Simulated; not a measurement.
**NaIn: what symmetry allows forces and stress to be**

```xyz
4
Lattice="-0.0176 3.5877 3.6427 3.6251 0.0000 3.6251 3.6301 3.5751 -0.0050" Properties=species:S:1:pos:R:3 pbc="T T T"
Na   -0.0461    0.0367    0.0461
Na    1.7671    1.7823    1.8580
In    3.7241    3.5081    3.5261
In    5.4113    5.4172    5.4641
```

All numbers below come from DFT PBEsol, scalar-relativistic, plane waves, PAW.

Plane waves to 420 eV, a k mesh through Γ of 10×10×10 on the computed 4-atom cell and Gaussian smearing (0.10 eV); no spin polarisation.

This distorted cell has space group Cm, with 2 operations.

Q: Without a calculation: in which directions can each atom feel a force?

A: A force must be left unchanged by every operation that keeps its atom in place, so it lies in the space that those operations leave fixed. Atoms that the group maps onto each other feel forces of one size.
| atom | site symmetry | operations at the site | equivalent to atom | allowed force (Cartesian) |
| --- | --- | --- | --- | --- |
| Na1 | m | 2 | 1 | in the plane normal to (0.71, 0.00, 0.71) |
| Na2 | m | 2 | 2 | in the plane normal to (0.71, 0.00, 0.71) |
| In3 | m | 2 | 3 | in the plane normal to (0.71, 0.00, 0.71) |
| In4 | m | 2 | 4 | in the plane normal to (0.71, 0.00, 0.71) |

That leaves 8 independent force components of 12, tied by 2 conditions that the forces sum to zero, so 6 remain. A relaxation in this cell that keeps the symmetry moves the atoms in these directions alone.

Q: And the stress tensor?

A: It must be invariant under the point group, which leaves 4 independent components: xx = zz. Further linear relations between components hold in this frame.

Q: Do the computed values obey this?

A: Yes. Forces (eV/Å):
```
Na1  0.068 -0.055 -0.068
Na2  0.137  0.044 -0.137
In3 -0.464  0.326  0.464
In4  0.259 -0.315 -0.259
```

Stress (GPa, compression positive, xx yy zz yz xz xy): 1.19 1.46 1.19 -0.23 0.12 0.23. The program imposes the same operations on density, forces and stress, so this confirms the analysis and is no independent test of the calculation.

Time and hardware: the PBEsol single point behind this (4 atoms in its input) took 30 s on one thread (processor not recorded). The program was a development build.
